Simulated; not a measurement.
NbC (Niobocarbide):

```xyz
2
Lattice="0.0000 2.2346 2.2346 2.2346 0.0000 2.2346 2.2346 2.2346 0.0000" Properties=species:S:1:pos:R:3 pbc="T T T"
Nb    0.0000    0.0000    0.0000
C     2.2346    2.2346    2.2346
```

| Item | Value |
| --- | --- |
| Program | unnamed code |
| Task | relaxation of cell and atoms |
| Functional | PBEsol |
| Dispersion | D3(BJ) |
| Potentials or basis | built-in PAW |
| Cutoff | 420 eV (not typed: the program's choice for these potentials) |
| k mesh | 10 × 10 × 10 |
| Occupations | fermi-dirac, width 0.05 eV |
| Spin | no spin polarisation |

At the start: volume 11.16 Å³/atom.

Task: Where does the relaxation end?

Result: It ends after 7 steps and the volume is 10.78 Å³/atom (-3.4 %); space group Fm-3m (No. 225, to 0.05 Å).

Step by step:
| step | energy change (eV) | largest force (eV/Å) | volume (Å³) |
| --- | --- | --- | --- |
| 1 | 0.0000 | 0.0000 | 22.32 |
| 2 | -0.0202 | 0.0000 | 21.15 |
| 3 | -0.0277 | 0.0000 | 21.58 |
| 4 | -0.0277 | 0.0000 | 21.56 |
| 5 | -0.0267 | 0.0000 | 21.56 |
| 6 | -0.0267 | 0.0000 | 21.55 |
| 7 | -0.0267 | 0.0000 | 21.55 |

Final structure:
```yaml
crystal:
  lattice:
    - [0.00000, 2.20877, 2.20877]
    - [2.20877, 0.00000, 2.20877]
    - [2.20877, 2.20877, 0.00000]
  atoms:
    - { symbol: Nb, position: [0.00000, 0.00000, 0.00000] }
    - { symbol: C, position: [0.50000, 0.50000, 0.50000] }
```

Caveat: the plane-wave basis is chosen anew once the cell has moved, so the energies of steps on either side of that aren't comparable; pairwise dispersion overbinds metals, which lowers pressure and volume; the PAW data sets come from PBE, with cores solved anew for the run's functional, which leaves a small shift of forces and pressure.

Time and hardware: the PBEsol+D3(BJ) cell relaxation behind this (2 atoms in its input) took 4.2 s (wall time) on 2 threads of Arm Neoverse V1, with a peak memory of 0.29 GiB. Launch command: `dft run input.yaml --threads 2 --pin off --max-ram 5632MiB --backend cpu --events-out ev --progress --plain --runs-dir out`. The host was shared, so the time is rough. The program was a development build.
